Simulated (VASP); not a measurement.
SiO2:

```
Si O
1.0
     4.94479    0.00000    0.00000
    -2.47240    4.28232    0.00000
     0.00000    0.00000    5.43951
Si O
3 6
Direct
  0.53075 0.00000 0.33333
  0.00000 0.53075 0.66667
  0.46925 0.46925 0.00000
  0.41256 0.14393 0.11779
  0.85607 0.26863 0.45113
  0.73137 0.58744 0.78446
  0.14393 0.41256 0.88221
  0.26863 0.85607 0.54887
  0.58744 0.73137 0.21554
```

Base run:

* Program: VASP 6.6.1
* Functional: PBEsol
* Potentials or basis: VASP PAW PBE potentials, release 64 (Si, O)
* Cutoff: 520 eV
* k mesh: 6 × 6 × 4
* Occupations: gaussian, width 0.02 eV
* Spin: no spin polarisation

Its results: band gap on the k mesh 5.72 eV, indirect (least direct gap 6.03 eV).

Task: The run is repeated on the same cell with these changes: functional from PBEsol to TB-mBJ. What comes out?

Result: Band gap on the k mesh 8.40 eV, indirect (least direct gap 8.62 eV).

Caveats: the cell was measured hot, at 923 K.

Not every run made on this cell is shown here.

Wall times with 9 atoms in the input: PBEsol band structure, 3.2 min; TB-mBJ band structure, 11 min. They ran on one MPI rank of AMD EPYC 9R14 (Zen 4). Launch command: `mpirun -np 1 vasp_std > vasp.out`. This isn't a like-for-like benchmark. The hosts were shared with other jobs, which can slow a run.
